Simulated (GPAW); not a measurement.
Runs of GPAW 26.7.0 on SbAs. Symmetry: R-3m, No. 166, trigonal system. Conventional cell: a = 4.025 Å, b = 4.025 Å, c = 10.837 Å, α = 90.00°, β = 90.00°, γ = 120.00°. Sb (site symmetry -3m) is surrounded by 6 As at 2.94 Å. As (site symmetry -3m) has 6 Sb at 2.94 Å as nearest neighbours. Measurements of this composition are mostly on another form, of space group No. 160.

```tsv
task	level	potentials or basis	cell	smearing	band path	band points	gap on the mesh (eV)	pressure (GPa)
single point	PBEsol	PAW data sets generated in the run's folder for this functional, pw	the cell as VASP's run set it	gaussian 0.1 eV	-	-	none	-4.4
single point	LDA	the program's PAW data sets (release 1.2.1) made for this functional, pw	as given	improved-tetrahedron-method	-	-	none	-5.4
band structure	RPBE+D4	the program's PAW data sets (release 1.2.1) made for this functional, pw	as given	gaussian 0.1 eV	GLB1,BZGX,QFP1Z,LP	100	-	(a)
single point	PBEsol	PAW data sets generated in the run's folder for this functional, pw	as given	gaussian 0.1 eV	-	-	none	-4.4
```

Alike in all rows: no spin polarisation; k mesh 8 × 8 × 8; cutoff (eV) 600.

Task: Fill in the values left out.

Result: (a) -6.1.

Caveats: spin-orbit coupling is left out, which moves the levels of the heavy elements (some runs); pairwise dispersion overbinds metals, which lowers pressure and volume (some runs).

A k mesh can miss the band edges, and the runs leave out spin-orbit coupling on As, Sb.

A gap of «none» marks a metal or a gap under the smearing width.

Runs at the PBE level aren't shown here.

Wall-clock times with 2 atoms in the input: LDA single point, 22 s; PBEsol single point (2 runs), 24 s each; RPBE+D4 band structure, 48 s. They ran on one thread of Intel Xeon Platinum 8375C (Ice Lake) or Intel Xeon Platinum 8488C (Sapphire Rapids). This isn't a like-for-like benchmark. The hosts were shared with other jobs.
